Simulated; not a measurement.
One geometry of GaSe, one setting changed: spin–orbit coupling

Method: DFT PBE, plane waves, PAW. The atoms stay where they are, in a cell that isn't relaxed at these levels; pressure is positive in compression. “Off” is scalar-relativistic.

```
Ga Se
1.0
     1.88709    1.08951    8.70470
    -1.88709    1.08951    8.70470
     0.00000   -2.17902    8.70470
Ga Se
2 2
Cartesian
  0.0000 0.0000 24.8916
  0.0000 0.0000 1.2133
  0.0000 0.0000 6.3282
  0.0000 0.0000 11.0730
```

The plane-wave cutoff is 420 eV and the Γ-centred k-mesh is 9×9×9. The occupation rule is Gaussian smearing, 0.02 eV.

| spin–orbit coupling | gap on mesh (eV) | P (GPa) | largest force (eV/Å) |
| --- | --- | --- | --- |
| off | 1.38 | 1.9 | 0.280 |

Problem. What do the runs give for on?

Solution. They give:

```json
{"spin–orbit coupling": "on", "gap on mesh (eV)": "1.37", "P (GPa)": "1.9", "largest force (eV/Å)": "0.280"}
```

Wall-clock times with 4 atoms in the input: PBE single point, 13 s; PBE single point with spin-orbit coupling, 90 s. They ran on 2 threads (processor not recorded). This isn't a like-for-like benchmark. The program was a development build.
